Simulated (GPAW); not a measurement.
Write an ASE script for GPAW 26.7.0 that does the following.

```yaml
Task: single point
Functional: PBEsol
Potentials_or_basis: PAW data sets generated in the run's folder for this functional
Cutoff: 500 eV
Basis: pw
k_mesh: 7 × 7 × 6
Occupations: fermi-dirac, width 0.05 eV
Spin: no spin polarisation
Hubbard_terms: Hf d U = 5 eV
Maxiter: 120
Convergence: default
```

The structure of HfS lies in POSCAR:

```
HfS
1.0
    3.3851959966      0.0000000000      0.0000000000
   -1.6925979983      2.9316657298      0.0000000000
    0.0000000000      0.0000000000      3.4292359600
Hf S
1 1
Direct
    0.0000000000      0.0000000000      0.0000000000
    0.6666666667      0.3333333333      0.5000000000
```

The cell comes from a database or a generator and needn't be the stable form of this composition.

The input as run:

run.py

```python
from ase.dft.bandgap import bandgap
from ase.io import read, write
from ase.units import GPa
from gpaw import GPAW, PW, setup_paths

setup_paths.insert(0, '.')

atoms = read('POSCAR')

calc = GPAW(mode=PW(500),
            xc='PBEsol',
            kpts={'size': (7, 7, 6), 'gamma': True},
            occupations={'name': 'fermi-dirac', 'width': 0.05},
            setups={'Hf': ':d,5.0'},
            nbands=19,
            maxiter=120,
            txt='gpaw.txt')
atoms.calc = calc
energy = atoms.get_potential_energy()
forces = atoms.get_forces()
stress = atoms.get_stress()
calc.write('gs.gpw')
write('result.traj', atoms)
print(f'Energy: {energy:.6f} eV')
print('Forces (eV/A):')
print(forces.round(4))
print('Stress (GPa):', (stress / GPa).round(3))
print('Fermi level:', round(calc.get_fermi_level(), 4), 'eV')
print(f'Gap: {bandgap(calc)[0]:.4f} eV, direct: {bandgap(calc, direct=True)[0]:.4f} eV')
```

Potentials or basis: PAW data sets generated in the run's folder for this functional, pw.

Command:

```bash
$ gpaw-setup -f PBEsol Hf S
$ OMP_NUM_THREADS=1 python run.py
```

It gave:

| Property | Result |
| --- | --- |
| Pressure | 10.2 GPa |
| Band gap on the k mesh | none (metal or under the smearing width) |

Caveat: the cutoff is short for stress and forces, so pressures can be off by a GPa or more; U without spin polarisation on a metal has little footing.

Run time: 12 s on 1 thread of Arm Neoverse V2, with other jobs on the host, peak memory 0.14 GiB.
